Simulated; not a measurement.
**ZrIr: computed DOS**

```
Zr Ir
1.0
     3.31800    0.00000    0.00000
     0.00000    3.31800    0.00000
     0.00000    0.00000    3.31800
Zr Ir
1 1
Direct
  0.50000 0.50000 0.50000
  0.00000 0.00000 0.00000
```

The cell comes from COD entry 1523583, which wasn't checked; take it as a given geometry.

Spin polarisation is left out, and whether a magnetic state lies lower isn't shown here.

No spin–orbit coupling, which matters for the heavy atoms here.

These are results of DFT, PBEsol, all-electron LAPW, scalar-relativistic, not measurements.

Sampling and basis: a Γ-centred 10×10×10 k mesh, Fermi–Dirac smearing of 0.05 eV, basis error target 0.25 meV/atom, no spin polarisation.

States per eV and cell, averaged over 0.6 eV, from -8.2 to 6.0 eV, with energies (bin centres) from the Fermi level; empty bins are left out. The partial columns, the largest 4 alone, are projections on Löwdin-orthogonalised atomic shells (those that the program's projection atoms carry: the occupied ones and, for some elements, an empty d or f shell; other empty shells have no column), summed over atoms of an element. Weights on diffuse s and p shells depend on that basis and aren't pure angular character.

```json
{"E (eV)": "-8.0", "total": "0.04", "Ir 5d": "0.00", "Zr 4d": "0.00", "Zr 5s": "0.02", "Ir 6s": "0.02"}
{"E (eV)": "-7.4", "total": "0.14", "Ir 5d": "0.00", "Zr 4d": "0.00", "Zr 5s": "0.07", "Ir 6s": "0.05"}
{"E (eV)": "-6.8", "total": "0.22", "Ir 5d": "0.01", "Zr 4d": "0.01", "Zr 5s": "0.10", "Ir 6s": "0.09"}
{"E (eV)": "-6.2", "total": "0.38", "Ir 5d": "0.03", "Zr 4d": "0.03", "Zr 5s": "0.14", "Ir 6s": "0.16"}
{"E (eV)": "-5.6", "total": "1.30", "Ir 5d": "0.30", "Zr 4d": "0.35", "Zr 5s": "0.17", "Ir 6s": "0.44"}
{"E (eV)": "-5.0", "total": "1.67", "Ir 5d": "0.76", "Zr 4d": "0.51", "Zr 5s": "0.11", "Ir 6s": "0.27"}
{"E (eV)": "-4.4", "total": "3.02", "Ir 5d": "1.91", "Zr 4d": "0.77", "Zr 5s": "0.23", "Ir 6s": "0.07"}
{"E (eV)": "-3.8", "total": "3.47", "Ir 5d": "2.54", "Zr 4d": "0.75", "Zr 5s": "0.07", "Ir 6s": "0.04"}
{"E (eV)": "-3.2", "total": "3.09", "Ir 5d": "2.31", "Zr 4d": "0.65", "Zr 5s": "0.02", "Ir 6s": "0.06"}
{"E (eV)": "-2.6", "total": "3.73", "Ir 5d": "2.82", "Zr 4d": "0.60", "Zr 5s": "0.08", "Ir 6s": "0.13"}
{"E (eV)": "-2.0", "total": "2.10", "Ir 5d": "1.31", "Zr 4d": "0.48", "Zr 5s": "0.14", "Ir 6s": "0.06"}
{"E (eV)": "-1.4", "total": "0.60", "Ir 5d": "0.25", "Zr 4d": "0.18", "Zr 5s": "0.07", "Ir 6s": "0.03"}
{"E (eV)": "-0.8", "total": "0.52", "Ir 5d": "0.26", "Zr 4d": "0.19", "Zr 5s": "0.02", "Ir 6s": "0.02"}
{"E (eV)": "-0.2", "total": "1.87", "Ir 5d": "0.97", "Zr 4d": "0.65", "Zr 5s": "0.08", "Ir 6s": "0.09"}
{"E (eV)": "0.4", "total": "2.45", "Ir 5d": "0.80", "Zr 4d": "1.35", "Zr 5s": "0.12", "Ir 6s": "0.05"}
{"E (eV)": "1.0", "total": "2.87", "Ir 5d": "0.65", "Zr 4d": "1.90", "Zr 5s": "0.05", "Ir 6s": "0.08"}
{"E (eV)": "1.6", "total": "2.38", "Ir 5d": "0.44", "Zr 4d": "1.72", "Zr 5s": "0.02", "Ir 6s": "0.07"}
{"E (eV)": "2.2", "total": "1.15", "Ir 5d": "0.16", "Zr 4d": "0.90", "Zr 5s": "0.03", "Ir 6s": "0.02"}
{"E (eV)": "2.8", "total": "0.94", "Ir 5d": "0.13", "Zr 4d": "0.72", "Zr 5s": "0.03", "Ir 6s": "0.02"}
{"E (eV)": "3.4", "total": "2.15", "Ir 5d": "0.31", "Zr 4d": "1.67", "Zr 5s": "0.05", "Ir 6s": "0.05"}
{"E (eV)": "4.0", "total": "1.70", "Ir 5d": "0.25", "Zr 4d": "1.28", "Zr 5s": "0.04", "Ir 6s": "0.04"}
{"E (eV)": "4.6", "total": "0.78", "Ir 5d": "0.06", "Zr 4d": "0.38", "Zr 5s": "0.14", "Ir 6s": "0.07"}
{"E (eV)": "5.2", "total": "1.20", "Ir 5d": "0.05", "Zr 4d": "0.42", "Zr 5s": "0.25", "Ir 6s": "0.14"}
{"E (eV)": "5.8", "total": "0.73", "Ir 5d": "0.03", "Zr 4d": "0.19", "Zr 5s": "0.12", "Ir 6s": "0.07"}
```

Task: Where is the centre of the filled Ir 5d states between -14 eV and the top of the filled states?

Result: -3.18 eV from the Fermi level.

Cost: the run behind this (2 atoms in its input) took 47 s (wall time) on one thread of Arm Neoverse V2, with a peak memory of 0.47 GiB. Launch command: `dft run input.yaml --threads 1 --pin off --max-ram 3072MiB --backend cpu --events-out ev --progress --plain --runs-dir out`. The host was shared, and the program was a development build.
